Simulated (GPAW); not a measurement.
# InTe (Fm-3m) in GPAW: further runs

The runs below take InTe through single point, with PBE.

Program: GPAW 26.7.0. These are calculated values, not measurements. Logs are shortened: lines on timing, memory, paths and dates and some standing lists are left out, and cuts for length are marked. The log counts tension as positive stress, the text compression.

### 1 Starting point

The structure is cubic, space group Fm-3m (No. 225). Conventional cell: a = 6.160 Å, b = 6.160 Å, c = 6.160 Å, α = 90.00°, β = 90.00°, γ = 90.00°. Te (site symmetry m-3m) has 6 In at 3.08 Å as nearest neighbours. In (site symmetry m-3m) has 6 Te at 3.08 Å as nearest neighbours.

### 2 Single point, PBE

File run.py:

```python
from ase.dft.bandgap import bandgap
from ase.io import read, write
from ase.units import GPa
from gpaw import GPAW, PW

atoms = read('InTe.xyz')

calc = GPAW(mode=PW(600),
            xc='PBE',
            kpts={'size': (8, 8, 8), 'gamma': True},
            occupations={'name': 'methfessel-paxton', 'order': 0, 'width': 0.02},
            nbands=18,
            convergence={'density': 1e-05, 'energy': 1e-05},
            maxiter=150,
            txt='gpaw.txt')
atoms.calc = calc
energy = atoms.get_potential_energy()
forces = atoms.get_forces()
stress = atoms.get_stress()
calc.write('gs.gpw')
write('result.traj', atoms)
print(f'Energy: {energy:.6f} eV')
print('Forces (eV/A):')
print(forces.round(4))
print('Stress (GPa):', (stress / GPa).round(3))
print('Fermi level:', round(calc.get_fermi_level(), 4), 'eV')
print(f'Gap: {bandgap(calc)[0]:.4f} eV, direct: {bandgap(calc, direct=True)[0]:.4f} eV')
```

File InTe.xyz:

```xyz
2
Lattice="0.0000000000 3.0800000000 3.0800000000 3.0800000000 0.0000000000 3.0800000000 3.0800000000 3.0800000000 0.0000000000" Properties=species:S:1:pos:R:3 pbc="T T T"
Te     3.0800000000      3.0800000000      3.0800000000
In     0.0000000000      0.0000000000      0.0000000000
```

Potentials or basis: GPAW PAW data sets (gpaw-data 1.2.1), pw.

Run with:

```
OMP_NUM_THREADS=1 python run.py
```

gpaw.txt:

```text
__  _  _
 | _ |_)|_||  |
 |__||  | ||/\| - 26.7.0

Input parameters:
  mode=PW(ecut=600.0),
  convergence={'density': 1e-05, 'energy': 1e-05},
  kpts=MonkhorstPack(size=(8, 8, 8), gamma=True),
  maxiter=150,
  nbands=18,
  occupations=Occupations(name='methfessel-paxton', order=0, width=0.02),
  xc=XC(name='PBE')

Diagonalizing LCAO Hamiltonian
Converting LCAO to pw mode

                Te

       In

Atoms  # Å, Bohr magnetons
|   | symbol |        x |        y |        z |    initial magnetic moments |
|---|--------|----------|----------|----------|-----------------------------|
| 0 |     Te | 3.080000 | 3.080000 | 3.080000 | ( 0.0000,  0.0000,  0.0000) |
| 1 |     In | 0.000000 | 0.000000 | 0.000000 | ( 0.0000,  0.0000,  0.0000) |

Unit cell  # Å
| periodic |        x |        y |        z |  lengths |    angles |
|----------|----------|----------|----------|----------|-----------|
|      yes | 0.000000 | 3.080000 | 3.080000 | 4.355778 | 60.000000 |
|      yes | 3.080000 | 0.000000 | 3.080000 | 4.355778 | 60.000000 |
|      yes | 3.080000 | 3.080000 | 0.000000 | 4.355778 | 60.000000 |

Number of symmetries: 48
Symmetry operations  # r_c * U_cc + t_c -> r_c
|    | kind |            matrix            |
|----|------|------------------------------|
|  0 |  σ   |  1, 0, 0,  1, 0,-1,  1,-1, 0 |
|  1 |  C2  |  1, 0, 0,  1,-1, 0,  1, 0,-1 |
|  2 |  E   |  1, 0, 0,  0, 1, 0,  0, 0, 1 |
|  3 |  σ   |  1, 0, 0,  0, 0, 1,  0, 1, 0 |
|  4 |  C4  |  1, 0,-1,  1, 0, 0,  1,-1, 0 |
|  5 |  S6  |  1, 0,-1,  1,-1, 0,  1, 0, 0 |
|  6 |  σ   |  1, 0,-1,  0, 1,-1,  0, 0,-1 |
|  7 |  C3  |  1, 0,-1,  0, 0,-1,  0, 1,-1 |
|  8 |  S6  |  1,-1, 0,  1, 0, 0,  1, 0,-1 |
|  9 |  C4  |  1,-1, 0,  1, 0,-1,  1, 0, 0 |
| 10 |  C3  |  1,-1, 0,  0,-1, 1,  0,-1, 0 |
| 11 |  σ   |  1,-1, 0,  0,-1, 0,  0,-1, 1 |
| 12 |  σ   |  0, 1, 0,  1, 0, 0,  0, 0, 1 |
| 13 |  C4  |  0, 1, 0,  0, 1,-1, -1, 1, 0 |
| 14 |  C3  |  0, 1, 0,  0, 0, 1,  1, 0, 0 |
| 15 |  S6  |  0, 1, 0, -1, 1, 0,  0, 1,-1 |
| 16 |  C2  |  0, 1,-1,  1, 0,-1,  0, 0,-1 |
| 17 |  σ   |  0, 1,-1,  0, 1, 0, -1, 1, 0 |
| 18 |  S4  |  0, 1,-1,  0, 0,-1,  1, 0,-1 |
| 19 |  C4  |  0, 1,-1, -1, 1, 0,  0, 1, 0 |
| 20 |  C3  |  0, 0, 1,  1, 0, 0,  0, 1, 0 |
| 21 |  σ   |  0, 0, 1,  0, 1, 0,  1, 0, 0 |
| 22 |  S6  |  0, 0, 1,  0,-1, 1, -1, 0, 1 |
| 23 |  C4  |  0, 0, 1, -1, 0, 1,  0,-1, 1 |
| 24 |  S4  |  0, 0,-1,  1, 0,-1,  0, 1,-1 |
| 25 |  C3  |  0, 0,-1,  0, 1,-1,  1, 0,-1 |
| 26 |  C2  |  0, 0,-1,  0,-1, 0, -1, 0, 0 |
| 27 |  S6  |  0, 0,-1, -1, 0, 0,  0,-1, 0 |
| 28 |  S4  |  0,-1, 1,  1,-1, 0,  0,-1, 0 |
| 29 |  C4  |  0,-1, 1,  0, 0, 1, -1, 0, 1 |
| 30 |  C2  |  0,-1, 1,  0,-1, 0,  1,-1, 0 |
| 31 |  σ   |  0,-1, 1, -1, 0, 1,  0, 0, 1 |
| 32 |  C3  |  0,-1, 0,  1,-1, 0,  0,-1, 1 |
| 33 |  S6  |  0,-1, 0,  0, 0,-1, -1, 0, 0 |
| 34 |  S4  |  0,-1, 0,  0,-1, 1,  1,-1, 0 |
| 35 |  C2  |  0,-1, 0, -1, 0, 0,  0, 0,-1 |
| 36 |  C2  | -1, 1, 0,  0, 1, 0,  0, 1,-1 |
| 37 |  S6  | -1, 1, 0,  0, 1,-1,  0, 1, 0 |
| 38 |  S4  | -1, 1, 0, -1, 0, 1, -1, 0, 0 |
| 39 |  C3  | -1, 1, 0, -1, 0, 0, -1, 0, 1 |
| 40 |  S6  | -1, 0, 1,  0, 0, 1,  0,-1, 1 |
| 41 |  C2  | -1, 0, 1,  0,-1, 1,  0, 0, 1 |
| 42 |  C3  | -1, 0, 1, -1, 1, 0, -1, 0, 0 |
| 43 |  S4  | -1, 0, 1, -1, 0, 0, -1, 1, 0 |
| 44 |  C2  | -1, 0, 0,  0, 0,-1,  0,-1, 0 |
| 45 |  i   | -1, 0, 0,  0,-1, 0,  0, 0,-1 |
| 46 |  σ   | -1, 0, 0, -1, 1, 0, -1, 0, 1 |
| 47 |  C2  | -1, 0, 0, -1, 0, 1, -1, 1, 0 |

BZ-sampling:
  Number of BZ points: 512
  Number of IBZ points: 29

  Monkhorst-Pack size: [8, 8, 8]
  Monkhorst-Pack shift: [0.0625, 0.0625, 0.0625]

K-points  # in reciprocal-cell coordinates
|     |                                coordinates |     weight |
|-----|--------------------------------------------|------------|
|   0 | (  0.00000000,   0.00000000,   0.00000000) | 0.00195312 |
|   1 | (  0.12500000,   0.12500000,   0.00000000) | 0.01171875 |
|   2 | (  0.12500000,   0.12500000,   0.12500000) | 0.01562500 |
|   3 | (  0.25000000,   0.12500000,   0.12500000) | 0.02343750 |
|   4 | (  0.25000000,   0.25000000,   0.00000000) | 0.01171875 |
|   5 | (  0.25000000,   0.25000000,   0.12500000) | 0.04687500 |
|   6 | (  0.25000000,   0.25000000,   0.25000000) | 0.01562500 |
|   7 | (  0.37500000,   0.25000000,  -0.37500000) | 0.04687500 |
|   8 | (  0.37500000,   0.25000000,   0.12500000) | 0.04687500 |
|   9 | (  0.37500000,   0.25000000,   0.25000000) | 0.04687500 |
| ... |                                            |            |
|  28 | (  0.50000000,   0.50000000,   0.50000000) | 0.00781250 |

Plane wave coefficients: 1964
Cutoff: 600.0 eV

Spin-components: 1 (collinear spins)
Bands:           18
Projectors:      11
Spin-degeneracy: 2
Datatype:        complex128

Parallelization:
  kpt:    1
  domain: 1
  band:   1

Density:
  Valence electrons: 19.0
  Components: 1
  Grid points: [25 25 25]
  Charge: 0.0  # |e|

Potential:
  Grid points: [25 25 25]

species:
  Te:
    name:    Tellurium
    Z:       52.0
    valence: 6
    core:    46
    charge:  0.0  # [|e|]
    compensation charges:
      type: gauss
      rc: 0.36  # [Å]
      lmax: 2
    cutoffs:
      filter: 2.09  # [Å]
      core: 3.17  # [Å]
    projectors
    | kind |    occ | energy [eV] | rcut [Å] |
    |------|--------|-------------|----------|
    |   5s |  2.000 |     -15.089 |    1.180 |
    |   5p |  4.000 |      -5.955 |    1.196 |
    |    s |        |      12.123 |    1.180 |
    |    p |        |      21.256 |    1.196 |
    |    d |        |       0.000 |    1.238 |

    Using partial waves for Te as LCAO basis

  In:
    name:    Indium
    Z:       49.0
    valence: 13
    core:    36
    charge:  0.0  # [|e|]
    compensation charges:
      type: gauss
      rc: 0.36  # [Å]
      lmax: 2
    cutoffs:
      filter: 2.09  # [Å]
      core: 2.48  # [Å]
    projectors
    | kind |    occ | energy [eV] | rcut [Å] |
    |------|--------|-------------|----------|
    |   5s |  2.000 |      -8.203 |    1.185 |
    |   5p |  1.000 |      -2.521 |    1.244 |
    |   4d | 10.000 |     -18.629 |    1.148 |
    |    s |        |      19.008 |    1.185 |
    |    p |        |      24.691 |    1.244 |
    |    d |        |       8.583 |    1.148 |

    Using partial waves for In as LCAO basis

Reference energy: -344766.103094  # eV

eigensolver:
  PPCG
  Converge bands: occupied
  niter=2

density mixing:
  MSR1-Mixer
  Pratt-step length: 0.05
  Maximum mixing coefficient: 0.75
  Old densities: 10
  SVD Regularization: 0.005
  Good broyden scale: 1.0
  Trust region scale: 1.0
  Backstep threshold: 4.0
  History deletion threshold: 6.0
  Fourier metric: weight=20.0, sigma=0.015

occupation numbers:
  Methfessel-Paxton:
    width: 0.0200  # eV
    order: 0

poisson solver:
  ecut: 4800.0  # eV

xc functional:
  name: PBE with 2 nearest neighbor stencil

convergence criteria:
- Maximum integral of absolute [dens]ity change: 1e-05 electrons / valence electron
- Maximum [total energy] change in last 3 cyles: 1e-05 eV / valence electron
- Maximum integral of absolute [eigenst]ate change: 4e-08 eV^2 / valence electron
maximum number of iterations: 150

SCF iterations
|iter     | |      energy | eigst |  dens |
|---------|-|-------------|-------|-------|
|iter:   1| |   -6.575362 | -0.29 |       |
|iter:   2| |   -6.568094 | -2.33 | -1.45 |
|iter:   3| |   -6.531173 | -2.39 | -1.48 |
|iter:   4| |   -6.532429 | -3.59 | -2.06 |
|iter:   5| |   -6.532694 | -4.64 | -2.59 |
|iter:   6| |   -6.532714 | -5.98 | -3.20 |
|iter:   7| |   -6.532715c| -7.56c| -4.06 |
|iter:   8| |   -6.532715c| -7.52c| -4.66 |
|iter:   9| |   -6.532715c| -8.52c| -5.83c|

Converged in 9 steps
Energy contributions relative to reference atoms: (reference = -344766.103094)

Energy contributions:
  Kinetic:          22.460890
  Coulomb:         -20.926944
  Zero:              0.301220
  External:          0.000000
  Xc:               -8.367372
  Entropy:          -0.001016
  Spinorbit:         0.000000
  ----------------------------
  Free energy:      -6.533223
  Extrapolated:     -6.532715

dipole moment: (-20.745986, -20.745986, -20.745986)  # |e|*Ang

Fermi level: 6.806
Eigenvalues  # (at kpt = [0.000, 0.000, 0.000])
| band index |      eig [eV] | occ [0-2] |
|------------|---------------|-----------|
|          0 |        -7.942 |     2.000 |
|        ... |               |           |
|          2 |        -7.917 |     2.000 |
|          3 |        -7.917 |     2.000 |
|          4 |        -7.917 |     2.000 |
|          5 |        -5.934 |     2.000 |
|          6 |         4.478 |     2.000 |
|          7 |         5.030 |     2.000 |
[... 8 lines left out ...]
|         16 |        13.910 |     0.000 |
|         17 |        14.791 |     0.000 |

No gap
No difference between direct/indirect transitions

Forces  # eV/Ang
|        x |       y |        z |
|----------|---------|----------|
|  0.00000 | 0.00000 |  0.00000 |  # Te   0
| -0.00000 | 0.00000 | -0.00000 |  # In   1

Stress tensor  # eV/Ang^3
|         x |         y |         z |
|-----------|-----------|-----------|
| -0.016473 | -0.000000 | -0.000000 |
| -0.000000 | -0.016473 | -0.000000 |
| -0.000000 | -0.000000 | -0.016473 |

# Writing to gs.gpw (mode='')
```

It took 16 s on 1 thread of Arm Neoverse V1, shared host; peak memory 0.17 GiB.

Results:

| Item | Value |
| --- | --- |
| Free energy | -6.5332 eV |
| Pressure | 2.6 GPa |
| Band gap on the k mesh | none (metal or under the smearing width) |

The run has no spin-orbit coupling, so splittings on Te are missing.

### 3 Single point, PBE

Edit run.py of step 2 so:

```diff
@@ -10,3 +10,3 @@
             kpts={'size': (8, 8, 8), 'gamma': True},
-            occupations={'name': 'methfessel-paxton', 'order': 0, 'width': 0.02},
+            occupations={'name': 'methfessel-paxton', 'order': 0, 'width': 0.020999999999999998},
             nbands=18,
```

InTe.xyz is that of step 2.

Potentials or basis: GPAW PAW data sets (gpaw-data 1.2.1), pw.

Run with:

```
OMP_NUM_THREADS=1 python run.py
```

Run time: 16 s. Hardware: 1 thread of Arm Neoverse V1, shared host; peak memory 0.17 GiB.

Results (log left out):

```
Free energy            : -6.5333 eV
Pressure               : 2.6 GPa
Band gap on the k mesh : none (metal or under the smearing width)
```

Levels at points of the mesh, in eV from the Fermi level:
```
           k point  band 5  band 6  band 7  band 8  band 9  band 10  band 11  band 12  band 13  band 14
(0.00, 0.00, 0.00)  -14.72  -12.74   -2.33   -1.78   -1.78    -1.78     5.17     5.17     5.17     5.45
(0.50, 0.50, 0.00)  -14.68  -10.93   -5.40   -4.13   -3.42    -3.42     2.66     6.77     6.77     7.96
(0.50, 0.50, 0.50)  -14.69  -11.56   -7.12   -1.51   -1.51     1.00     1.81     1.81     2.01     8.59
```
